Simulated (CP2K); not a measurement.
Crystal: GaAs.

```xyz
2
Lattice="3.9978 0.0000 0.0000 1.9989 3.4622 0.0000 1.9989 1.1541 3.2642" Properties=species:S:1:pos:R:3 pbc="T T T"
As    5.9967    3.4622    2.4481
Ga    0.0000    0.0000    0.0000
```

Base run:

| Quantity | Value |
| --- | --- |
| Program | CP2K 2026.2 |
| Functional | PBE |
| Potentials or basis | POTENTIAL_UZH As GTH-PBE0-q5, Ga GTH-PBE0-q13; DZVP-MOLOPT-SR-GTH basis |
| Density cutoff | 6123 eV |
| k mesh | 8 × 8 × 8 |
| Occupations | fermi-dirac, width 0.05 eV |
| Spin | no spin polarisation |

Its results: band gap on the k mesh 0.63 eV, direct; pressure 4.8 GPa.

**Question.** The run is repeated on the same cell with these changes: potentials or basis from POTENTIAL_UZH As GTH-PBE0-q5, Ga GTH-PBE0-q13; DZVP-MOLOPT-SR-GTH basis to GTH_POTENTIALS As GTH-PBE-q5, Ga GTH-PBE-q13; DZVP-MOLOPT-SR-GTH basis; potentials from As GTH-PBE0-q5 of POTENTIAL_UZH, Ga GTH-PBE0-q13 of POTENTIAL_UZH to As GTH-PBE-q5 of GTH_POTENTIALS, Ga GTH-PBE-q13 of GTH_POTENTIALS. What comes out?

**Answer.** Band gap on the k mesh 0.50 eV, direct; pressure 4.2 GPa.

Caveats: the basis of atomic orbitals isn't converged, which shifts pressures, moduli and gaps; the run breaks the cell's symmetry a little.

Of two timed runs behind this (PBE band structure; inputs of 2 atoms), the shorter needed 24 s of wall time and the longer 25 s, on one thread of Arm Neoverse V2. Launch command: `OMP_NUM_THREADS=1 cp2k.psmp -i gaas_bands.inp -o gaas_bands.out`. The hosts were shared with other jobs.
